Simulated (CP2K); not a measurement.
Runs of CP2K 2026.2 on HfN. It takes space group Fm-3m (No. 225, cubic). Conventional cell: a = 4.512 Å, b = 4.512 Å, c = 4.512 Å, α = 90.00°, β = 90.00°, γ = 90.00°. Hf (site symmetry m-3m) has 6 N at 2.26 Å as nearest neighbours. N (site symmetry m-3m) has 6 Hf at 2.26 Å as nearest neighbours. 

```tsv
level	potentials or basis	smearing	EPS_DEFAULT	NGRIDS	points a segment of the path (NPOINTS)	bands added on the path	CUTOFF of the grids	gap on the mesh (eV)	pressure (GPa)
r2SCAN	POTENTIAL_UZH Hf GTH-SCAN-q12, N GTH-SCAN-q5; TZVP-MOLOPT-SCAN-GTH basis	fermi-dirac 0.05 eV	1.0E-9	4	6	2	675 Ry	none	(a)
PBEsol	POTENTIAL_UZH Hf GTH-PBE-q12, N GTH-PBE-q5; TZVP-MOLOPT-PBE-GTH basis	fermi-dirac 0.05 eV	1.0E-10	5	6	6	450 Ry	none	-4.3
LDA	GTH_POTENTIALS Hf GTH-PADE-q12, N GTH-PADE-q5; TZVP-MOLOPT-PBE-GTH basis	fermi-dirac 0.05 eV	1.0E-10	5	6	4	450 Ry	none	-61.3
TB-mBJ	POTENTIAL_UZH Hf GTH-PBE-q12, N GTH-PBE-q5; TZVP-MOLOPT-PBE-GTH basis	fermi-dirac 0.0259 eV	1.0E-10	4	10	6	675 Ry	none	-
```

Alike in all rows: task band structure; no spin polarisation; cell as given; k mesh 10 × 10 × 10.

Question: Fill in the values left out.

Answer: (a) -4.9.

Caveats: spin-orbit coupling is left out, which moves the levels of the heavy elements; the basis of atomic orbitals isn't converged, which shifts pressures, moduli and gaps; the potentials were made for another functional, which shifts forces and pressure (some runs); the pressure on the cell as given is tens of GPa (some runs); this is a model potential without an energy functional, so only levels have meaning (some runs).

A k mesh can miss the band edges, and the runs leave out spin-orbit coupling on Hf.

A gap of «none» marks a metal or a gap under the smearing width.

Wall time of the runs with 2 atoms in the input: PBEsol band structure, 3.3 min; LDA band structure, 3.9 min; r2SCAN band structure, 7 min; TB-mBJ band structure, 22 min. They ran on one thread of AMD EPYC 7571. Launch command: `OMP_NUM_THREADS=1 cp2k.psmp -i hfn_bands.inp -o hfn_bands.out`. The times give a sense of scale, and aren't a controlled comparison. The hosts were shared with other jobs.
